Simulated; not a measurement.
# MoS2: notebook

Aim: see how the results for MoS2 move with the level of theory and the settings. Levels: r2SCAN, PBE. Tasks: band structure, single point, equation of state.

Everything below comes from runs of the program. Logs are shortened: lines on timing, memory, paths and dates and some standing lists are left out, and cuts for length are marked.

## 1. Starting point

The cell holds a slab with vacuum, 6 atoms: a = 3.185 Å, b = 3.185 Å, c = 21.671 Å, α = 90.00°, β = 90.00°, γ = 120.00°.

## 2. Band structure, r2SCAN, spin-orbit coupling, no magnetisation

Contents of input.yaml:

```yaml
crystal:
  lattice:
    - [3.184541456, 0.0, 0.0]
    - [-1.592270728, 2.7578938003, 0.0]
    - [0.0, 0.0, 21.67053472]
  atoms:
    - { symbol: Mo, position: [0.3333333333, 0.6666666667, 0.85116023] }
    - { symbol: Mo, position: [0.6666666667, 0.3333333333, 0.14883977] }
    - { symbol: S, position: [0.6666666667, 0.3333333333, 0.77962539] }
    - { symbol: S, position: [0.3333333333, 0.6666666667, 0.077251] }
    - { symbol: S, position: [0.6666666667, 0.3333333333, 0.922749] }
    - { symbol: S, position: [0.3333333333, 0.6666666667, 0.22037461] }
hamiltonian:
  xc: r2scan
  pseudopotentials: { kind: paw_fr }
magnetization:
  noncollinear: true
  spin_orbit: true
kpoints:
  mp_grid: { grid: [10, 10, 2] }
  band_path:
    path:
      - [[0.0, 0.0, 0.0], [0.5, 0.0, 0.0], [0.3333333333, 0.3333333333, 0.0], [0.0, 0.0, 0.0], [0.0, 0.0, 0.5], [0.5, 0.0, 0.5], [0.3333333333, 0.3333333333, 0.5], [0.0, 0.0, 0.5]]
      - [[0.5, 0.0, 0.5], [0.5, 0.0, 0.0]]
      - [[0.3333333333, 0.3333333333, 0.0], [0.3333333333, 0.3333333333, 0.5]]
    npoints: 14
scf:
  occupations: { method: fermi_dirac, width: 0.05 }
  n_extra_bands: 15
output:
  forces: true
  stress: true
  eigenvalues: true
  fatbands: false
```

Potentials or basis: built-in PAW.

On the command line:

```bash
$ dft run input.yaml --threads 2 --pin off --max-ram 5120MiB --backend cpu --events-out ev --progress --plain --runs-dir out
```

Standard output:

```text
Warning: RAYON_NUM_THREADS=2 ignored (pool sized by the plan → 2); use --threads N
scf.n_extra_bands = 15 over 52 filled bands (N_el = 52.0): the run solves 67 bands
Engine: dft, x86_64-unknown-linux-gnu
Pseudopotentials: kind: paw_fr
Pseudopotential: Mo, paw_fr, valence charge 14, recommended cutoff 500 eV (meta_gga), Mo.paw#standard-fr
Pseudopotential: S, paw_fr, valence charge 6, recommended cutoff 500 eV (meta_gga), S.paw#standard-fr
Functional definition: r2SCAN
  parameter k0 = 0.174
  parameter k1 = 0.065
  parameter a1 = 4.9479
  exchange = r2scan_x(k0 = k0, k1 = k1, a1 = a1)
  correlation = r2scan_c
non-collinear run that drives no moment, with spin-orbit: no starting moment large enough to seed its density (crystal.atoms[].spin), no starting occupations that ask for one, no magnetisation constraint and no magnetic field, so the semilocal B_xc is pinned to zero
Crystal: 6 atoms, lattice volume = 190.324 Å³
Basis set: ecut = 500 eV, 4813 PW (Γ), exchange–correlation on 96×96×640 points (64 copies of the dense FFT grid, shifted against one another)
Bands: 67, of which v1, the nominal top of the filled ones, is band 52 counted from 1 (51 counted from 0)
Symmetry: 12 space group operations + 12 with time reversal
Magnetic group: BNS 164.86 (UNI 1316), of the structure as read, at distance tolerance 5.8e-5 Å
k-points: 28 of 200
Projection manifold: j_resolved (fully-relativistic pseudo-atomic orbitals)
Non-local potential: Mo, projectors of the file, l = 0: 3, l = 1: 4, l = 2: 4, l = 3: 2
Non-local potential: S, projectors of the file, l = 0: 2, l = 1: 4, l = 2: 4
PAW form: soft (Blöchl's): semilocal exchange-correlation on the pseudo side does not see the compensation charge
PAW frozen core: Mo, regenerated for the run's functional (the file was generated under x = pbe(κ = 0.804, μ = 0.2195149727645171), c = pbe(β = 0.06672455060314922))
PAW frozen core: S, regenerated for the run's functional (the file was generated under x = pbe(κ = 0.804, μ = 0.2195149727645171), c = pbe(β = 0.06672455060314922))
PAW one-centre angular grid: Mo, 590 points (default); XC on 224 Gauss nodes
PAW one-centre angular grid: S, 302 points (default); XC on 160 Gauss nodes
Initial density: superposition of atomic densities (neutral atoms: chi_scale 0, normalization atom)
Initial wavefunctions: pseudopotential atomic-orbital guess
Functional: x = r2scan, c = r2scan; τ floored in thin density (d = 2e-4 eV/Å³)
SCF iter   1: F=—  HF=-13554.207474 eV  |F-HF|=—  |Δ(HF+E_count)|=         —  Δρ=6.76e-2  dr2=1.37e1  dr2_τ=1.78e-1  dr2_m=0.00e0 (ungated)  ethr=3.10e-3  |M|=0.00e0 ∫|m|=0.00e0 μB  |m|>n=0.0e0 m-floor=0.0e0 τ_xc=0.0e0  β_m=0.30  ⟨swp⟩=12.0  Hψ=11349  notcnv=0
preconditioner: auto → none  [insulator: Δε(μ)=1.496 eV  Ē_g=9.296 eV  σ=0.050 eV  W_gap=1.00  n_scr=14 (ndim 8)  ℏωp=16.1 eV  f_vac=0.405  D(μ)=0.00/eV (n_scr^D=0)  ε∞_Penn≈4.0]
SCF iter   2: F=—  HF=-13552.481576 eV  |F-HF|=—  |Δ(HF+E_count)|=    1.73e0  Δρ=3.15e-2  dr2=6.09e0  dr2_τ=2.59e-1  dr2_m=0.00e0 (ungated)  ethr=3.10e-3  |M|=0.00e0 ∫|m|=0.00e0 μB  |m|>n=0.0e0 m-floor=0.0e0 τ_xc=0.0e0  β_m=0.26  ⟨swp⟩=3.9  Hψ=4615  notcnv=0  defer=164
SCF iter   3: F=—  HF=-13551.671562 eV  |F-HF|=—  |Δ(HF+E_count)|=   8.10e-1  Δρ=2.16e-2  dr2=7.72e-1  dr2_τ=6.33e-3  dr2_m=0.00e0 (ungated)  ethr=3.10e-3  |M|=0.00e0 ∫|m|=0.00e0 μB  |m|>n=0.0e0 m-floor=0.0e0 τ_xc=0.0e0  β_m=0.32  ⟨swp⟩=2.9  Hψ=3413  notcnv=0  defer=140
SCF iter   4: F=—  HF=-13551.613585 eV  |F-HF|=—  |Δ(HF+E_count)|=   5.80e-2  Δρ=9.00e-3  dr2=8.35e-2  dr2_τ=1.79e-3  dr2_m=0.00e0 (ungated)  ethr=1.48e-3  |M|=0.00e0 ∫|m|=0.00e0 μB  |m|>n=0.0e0 m-floor=0.0e0 τ_xc=0.0e0  β_m=0.50  ⟨swp⟩=2.1  Hψ=2908  notcnv=0  defer=140
SCF iter   5: F=—  HF=-13551.718233 eV  |F-HF|=—  |Δ(HF+E_count)|=   1.05e-1  Δρ=6.66e-3  dr2=9.28e-1  dr2_τ=1.75e-3  dr2_m=0.00e0 (ungated)  ethr=1.61e-4  |M|=0.00e0 ∫|m|=0.00e0 μB  |m|>n=0.0e0 m-floor=0.0e0 τ_xc=0.0e0  β_m=0.30  ⟨swp⟩=4.6  Hψ=4796  notcnv=0  defer=128  recentre
SCF iter   6: F=—  HF=-13551.632216 eV  |F-HF|=—  |Δ(HF+E_count)|=   8.60e-2  Δρ=2.47e-3  dr2=1.70e-2  dr2_τ=1.52e-4  dr2_m=0.00e0 (ungated)  ethr=1.61e-4  |M|=0.00e0 ∫|m|=0.00e0 μB  |m|>n=0.0e0 m-floor=0.0e0 τ_xc=0.0e0  β_m=0.38  ⟨swp⟩=3.8  Hψ=3782  notcnv=0  defer=116
SCF iter   7: F=—  HF=-13551.631105 eV  |F-HF|=—  |Δ(HF+E_count)|=   1.11e-3  Δρ=4.47e-4  dr2=2.80e-4  dr2_τ=1.12e-5  dr2_m=0.00e0 (ungated)  ethr=3.27e-5  |M|=0.00e0 ∫|m|=0.00e0 μB  |m|>n=0.0e0 m-floor=0.0e0 τ_xc=0.0e0  β_m=0.56  ⟨swp⟩=2.6  Hψ=2983  notcnv=0  defer=116
SCF iter   8: F=—  HF=-13551.631165 eV  |F-HF|=—  |Δ(HF+E_count)|=   6.00e-5  Δρ=1.24e-4  dr2=4.40e-5  dr2_τ=9.34e-7  dr2_m=0.00e0 (ungated)  ethr=5.38e-7  |M|=0.00e0 ∫|m|=0.00e0 μB  |m|>n=0.0e0 m-floor=0.0e0 τ_xc=0.0e0  β_m=0.51  ⟨swp⟩=3.2  Hψ=3995  notcnv=0  defer=116
SCF iter   9: F=—  HF=-13551.631224 eV  |F-HF|=—  |Δ(HF+E_count)|=   5.92e-5  Δρ=5.26e-5  dr2=7.73e-6  dr2_τ=3.90e-8  dr2_m=0.00e0 (ungated)  ethr=8.46e-8  |M|=0.00e0 ∫|m|=0.00e0 μB  |m|>n=0.0e0 m-floor=0.0e0 τ_xc=0.0e0  β_m=0.69  ⟨swp⟩=2.3  Hψ=2824  notcnv=0  defer=116
SCF iter  10: F=—  HF=-13551.631225 eV  |F-HF|=—  |Δ(HF+E_count)|=   7.50e-7  Δρ=8.80e-6  dr2=1.46e-7  dr2_τ=4.04e-9  dr2_m=0.00e0 (ungated)  ethr=1.49e-8  |M|=0.00e0 ∫|m|=0.00e0 μB  |m|>n=0.0e0 m-floor=0.0e0 τ_xc=0.0e0  β_m=0.65  ⟨swp⟩=2.6  Hψ=3006  notcnv=0  defer=116
SCF iter  11: F=-13551.631225 eV  HF=-13551.631225 eV  |F-HF|=2.66e-9  |Δ(HF+E_count)|=   3.34e-8  Δρ=1.80e-6  dr2=3.94e-9  dr2_τ=1.91e-10  dr2_m=0.00e0 (ungated)  ethr=1.92e-10  |M|=0.00e0 ∫|m|=0.00e0 μB  |m|>n=0.0e0 m-floor=0.0e0 τ_xc=0.0e0  ⟨swp⟩=13.5  Hψ=9368  notcnv=0
SCF 1 converged in 11 iterations: F = -13551.631225 eV  dr2 = 3.94e-9
NSCF: frozen V_eff on 129 k-points
SCF converged after 11 iterations
Magnetization: |M| = 0.0000 μB,  M = (+0.0000, +0.0000, +0.0000) μB
Absolute magnetization: 0.0000 μB (∫|m|)
  site 0: m = (+0.0000, +0.0000, +0.0000) μB, |m| = 0.0000 μB  (R = 0.99 Å)
  site 1: m = (+0.0000, +0.0000, +0.0000) μB, |m| = 0.0000 μB  (R = 0.99 Å)
  site 2: m = (+0.0000, +0.0000, +0.0000) μB, |m| = 0.0000 μB  (R = 0.99 Å)
  site 3: m = (+0.0000, +0.0000, +0.0000) μB, |m| = 0.0000 μB  (R = 0.99 Å)
  site 4: m = (+0.0000, +0.0000, +0.0000) μB, |m| = 0.0000 μB  (R = 0.99 Å)
  site 5: m = (+0.0000, +0.0000, +0.0000) μB, |m| = 0.0000 μB  (R = 0.99 Å)
Free energy (F): -13551.631225 eV
Harris-Foulkes:  -13551.631225 eV  (|F-HF|=2.66e-9)
Internal energy: -13551.631225 eV  (E = F + TS)
E sigma→0 (E₀):  -13551.631225 eV
Entropy (-TS):   -0.000000 eV (-0.000 meV/atom)
Fermi energy:    4.064699 eV
--- Per-component energies (eV) ---
  E_band       = -720.478264
  E_kinetic    = 1308.503271
  E_local      = -24637.173320  (includes V_loc(G=0)·N_el)
  E_nonlocal   = 396.021712
  E_hartree    = 11679.976407
  E_xc         = -724.725103
  E_vxc        = -891.586003  (∫ρ·V_xc dr)
  E_paw        = -8858.520145  (= ΣΔE_a)
  E_vpaw       = -307.961714  (= ΣTr[D̂ρ^β])
  E_aug_tail   = 0.000018  (compensation charges beyond the density's cutoff)
  E_vtau       = 51.767483  (kinetic-family band-sum trace: ∫τ·v_τ [+ j·A + Jᵃ·Aᵃ] dr)
  E_ewald      = 7285.166613
  E_core_change = -0.880678  (= ΣΔE_core)
  E_smearing   = -0.000000  (= −TS)
  E_closure    = -0.000000  (closes the sum)
  Σ components = -13551.631225   (vs F -13551.631225, Δ=0.00e0)
--- Forces (eV/Å), atoms counted from 1 ---
  atom   1  Mo     0.00000000    -0.00000000     0.00507280
  atom   2  Mo    -0.00000000     0.00000000    -0.00507280
  atom   3  S      0.00000000    -0.00000000    -0.03550901
  atom   4  S     -0.00000000     0.00000000    -0.02315032
  atom   5  S     -0.00000000    -0.00000000     0.02315032
  atom   6  S      0.00000000     0.00000000     0.03550901
  max |Σ_I F_I| component: 6.94e-18 eV/Å
--- Stress (GPa, compression-positive) ---
        0.029995       0.000000       0.000000
        0.000000       0.029995       0.000000
        0.000000       0.000000       0.192527
  P = ⅓ Tr σ = 0.0842 GPa (0.842 kbar)
--- Band table (eV; the first three rows and the last of 28) ---
  k-point 0: bands = ["-59.8241", "-59.8241", "-59.8241", "-59.8241", "-34.7921", "-34.7921", "-34.7921", "-34.7921", "-32.3903", "-32.3903", "-32.3903", "-32.3903", "-32.2414", "-32.2414", "-32.2414", "-32.2414", "-11.8457", "-11.8457", "-11.7738", "-11.7738", "-10.4558", "-10.4558", "-10.3337", "-10.3337", "-3.0615", "-3.0615", "-2.7088", "-2.7088", "0.1322", "0.1322", "0.1354", "0.1354", "0.1940", "0.1940", "0.1989", "0.1989", "0.7333", "0.7333", "1.2753", "1.2753", "1.2866", "1.2866", "1.3587", "1.3587", "1.3703", "1.3703", "1.5509", "1.5509", "2.8966", "2.8966", "3.3902", "3.3902", "5.8798", "5.8798", "5.8880", "5.8880", "5.9576", "5.9576", "5.9673", "5.9673", "6.1725", "6.1725", "6.1779", "6.1779", "6.2154", "6.2154", "6.2225"]
  k-point 1: bands = ["-59.8241", "-59.8241", "-59.8241", "-59.8241", "-34.7921", "-34.7921", "-34.7921", "-34.7921", "-32.3903", "-32.3903", "-32.3903", "-32.3903", "-32.2414", "-32.2414", "-32.2414", "-32.2414", "-11.8457", "-11.8457", "-11.7738", "-11.7738", "-10.4558", "-10.4558", "-10.3337", "-10.3337", "-3.0615", "-3.0615", "-2.7088", "-2.7088", "0.1322", "0.1322", "0.1354", "0.1354", "0.1940", "0.1940", "0.1989", "0.1989", "0.7333", "0.7333", "1.2753", "1.2753", "1.2866", "1.2866", "1.3587", "1.3587", "1.3703", "1.3703", "1.5509", "1.5509", "2.8966", "2.8966", "3.3902", "3.3902", "5.8798", "5.8798", "5.8880", "5.8880", "5.9576", "5.9576", "5.9673", "5.9673", "6.1725", "6.1725", "6.1778", "6.1778", "6.2154", "6.2154", "6.2225"]
  k-point 2: bands = ["-59.8202", "-59.8202", "-59.8202", "-59.8202", "-34.8025", "-34.8025", "-34.8025", "-34.8025", "-32.3948", "-32.3948", "-32.3948", "-32.3948", "-32.2663", "-32.2663", "-32.2663", "-32.2663", "-11.6927", "-11.6927", "-11.6215", "-11.6215", "-10.3935", "-10.3935", "-10.2769", "-10.2769", "-2.8921", "-2.8921", "-2.5416", "-2.5416", "-0.1597", "-0.1597", "-0.1532", "-0.1532", "0.2310", "0.2310", "0.3222", "0.3222", "0.3318", "0.3318", "0.6127", "0.6127", "1.0828", "1.0828", "1.0940", "1.0940", "1.6114", "1.6114", "1.9864", "1.9864", "2.8399", "2.8399", "3.2132", "3.2132", "5.7557", "5.7557", "5.7848", "5.7848", "5.8308", "5.8308", "5.9157", "5.9157", "5.9928", "5.9928", "6.0469", "6.0469", "6.1913", "6.1913", "6.2104"]
  k-point 27: bands = ["-59.7787", "-59.7787", "-59.7787", "-59.7787", "-34.9328", "-34.9328", "-34.9077", "-34.9077", "-32.5618", "-32.5618", "-32.5135", "-32.5135", "-32.4236", "-32.4236", "-32.4102", "-32.4102", "-9.6802", "-9.6802", "-9.6172", "-9.6172", "-9.5395", "-9.5395", "-9.5261", "-9.5261", "-2.6076", "-2.6076", "-2.5640", "-2.5640", "-2.0870", "-2.0870", "-2.0289", "-2.0289", "-1.0325", "-1.0325", "-0.9805", "-0.9805", "-0.7230", "-0.7230", "-0.6224", "-0.6224", "-0.1876", "-0.1876", "-0.0362", "-0.0362", "0.7995", "0.7995", "0.9147", "0.9147", "2.7571", "2.7571", "2.9022", "2.9022", "4.8477", "4.8477", "4.8729", "4.8729", "6.1440", "6.1440", "6.4535", "6.4535", "6.5554", "6.5554", "6.6907", "6.6907", "8.0243", "8.0243", "8.1849"]
```

Run time: 2.8 min. Hardware: 2 threads of INTEL XEON PLATINUM 8581C at 2.10GHz (Emerald Rapids), shared host; peak memory 2.4 GiB.

What came out:

```
Free energy             : -13551.6312 eV
Largest force           : 0.036 eV/Å
Band gap on the k mesh  : 1.46 eV, indirect (least direct gap 1.95 eV)
Band gap along the path : 1.32 eV, indirect (least direct gap 1.68 eV)
```

Forces in eV/Å, atoms in the order of the input:
```
Mo   0.000  0.000  0.005
Mo   0.000  0.000 -0.005
S    0.000  0.000 -0.036
S    0.000  0.000 -0.023
S    0.000  0.000  0.023
S    0.000  0.000  0.036
```

Levels at the corners of the path, in eV from the valence-band top:
| point | band 50 | band 51 | band 52 | band 53 | band 54 | band 55 |
| --- | --- | --- | --- | --- | --- | --- |
| Γ | -0.49 | 0.00 | 0.00 | 2.49 | 2.49 | 2.50 |
| M | -1.06 | -1.03 | -1.03 | 1.95 | 1.95 | 1.96 |
| K | -0.52 | -0.36 | -0.36 | 1.32 | 1.32 | 1.32 |
| Γ | -0.49 | 0.00 | 0.00 | 2.49 | 2.49 | 2.50 |
| A | -0.49 | 0.00 | 0.00 | 2.49 | 2.49 | 2.50 |
| L | -1.06 | -1.03 | -1.03 | 1.95 | 1.95 | 1.96 |
| H | -0.52 | -0.36 | -0.36 | 1.32 | 1.32 | 1.32 |
| A | -0.49 | 0.00 | 0.00 | 2.49 | 2.49 | 2.50 |
| L | -1.06 | -1.03 | -1.03 | 1.95 | 1.95 | 1.96 |
| M | -1.06 | -1.03 | -1.03 | 1.95 | 1.95 | 1.96 |
| K | -0.52 | -0.36 | -0.36 | 1.32 | 1.32 | 1.32 |
| H | -0.52 | -0.36 | -0.36 | 1.32 | 1.32 | 1.32 |

Caveat: the k mesh misses the band edges, so the gap on the mesh is wider than the one along the path; the PAW data sets come from PBE, with cores solved anew for the run's functional, which leaves a small shift of forces and pressure. r2SCAN opens gaps a little over a GGA but as a rule still falls short of measured ones.

(Part 1 of 2 ends here.)
